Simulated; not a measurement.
The system is CuCl.

```xyz
4
Lattice="3.9100 0.0000 0.0000 -1.9550 3.3862 0.0000 0.0000 0.0000 6.4200" Properties=species:S:1:pos:R:3 pbc="T T T"
Cu    1.9550    1.1287    3.2100
Cu    0.0000    2.2574    0.0000
Cl    1.9550    1.1287    5.6817
Cl    0.0000    2.2574    2.4717
```

Base run:

- Program: an electronic-structure code
- Functional: PBEsol
- Potentials or basis: all-electron LAPW, non-relativistic
- Cutoff: 256 eV (chosen from the basis error)
- Basis error allowed: 0.002 eV/atom
- k mesh: 8 × 8 × 4
- Occupations: fermi-dirac, width 0.05 eV
- Spin: no spin polarisation

Its results: band gap on the k mesh 0.65 eV, direct; pressure -4.8 GPa; largest force 0.057 eV/Å.

Task: The run is repeated on the same cell with these changes: potentials or basis from all-electron LAPW, non-relativistic to all-electron LAPW, scalar-relativistic. What comes out?

Result: Band gap on the k mesh 0.34 eV, direct; pressure -5.9 GPa; largest force 0.025 eV/Å.

Time and hardware: two timed runs behind this (PBEsol band structure; inputs of 4 atoms) needed 55 s of wall time each, on 2 threads of Intel Xeon at 2.5 GHz (Skylake/Cascade Lake). The hosts were shared, and the program was a development build.
